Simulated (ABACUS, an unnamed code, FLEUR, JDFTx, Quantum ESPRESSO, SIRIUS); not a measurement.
One calculation of NiS, 6 ways

```
CELL_PARAMETERS angstrom
3.42500 0.00000 0.00000
-1.71250 2.96614 0.00000
0.00000 0.00000 5.34000
ATOMIC_POSITIONS crystal
Ni 0.00000 0.00000 0.50000
Ni 0.00000 0.00000 0.00000
S 0.66667 0.33333 0.75000
S 0.33333 0.66667 0.25000
```

Alike in all runs: task single point; functional PBEsol; k mesh 9 × 9 × 5; occupations fermi-dirac, width 0.05 eV; collinear spin, ferromagnetic start; no spin-orbit coupling. Pressure is positive in compression and, in plane waves, holds the error of the finite cutoff.

```tsv
program and potentials	plane-wave cutoff (eV)	notes	pressure (GPa)	net moment per atom (μB)
unnamed code, all-electron LAPW, scalar-relativistic	-	-	-8.44	0.00
SIRIUS, all-electron FP-LAPW, apw+lo standard	-	-	-	0.00
Quantum ESPRESSO, GBRV 1.5 PBEsol	612	-	-8.38	0.00
JDFTx, PseudoDojo-SR-PBEsol-0.4.1-standard with smoothed tails	1333	-	-8.45	0.00
FLEUR, all-electron, FLAPW	-	-	-	0.00
ABACUS, PseudoDojo NC SR 0.4.1 PBEsol standard, plane waves	1333	-	-8.56	0.00
```

The pressure spans -8.56 (ABACUS, PseudoDojo NC SR 0.4.1 PBEsol standard, plane waves) to -8.38 GPa (Quantum ESPRESSO, GBRV 1.5 PBEsol), with all-electron results at -8.44. All agree on the net moment per atom. The state is the one that the start led to, which needn't be the lowest.

The functional is the same throughout but for its coding, so the spread measures potentials, basis and numerics; runs on potential files found faulty are left out.

Timing (inputs of 4 atoms): PBEsol single point in the unnamed code, 26 s on 4 threads. The hosts were shared, and the unnamed code was a development build. Quantum ESPRESSO was version 7.5.
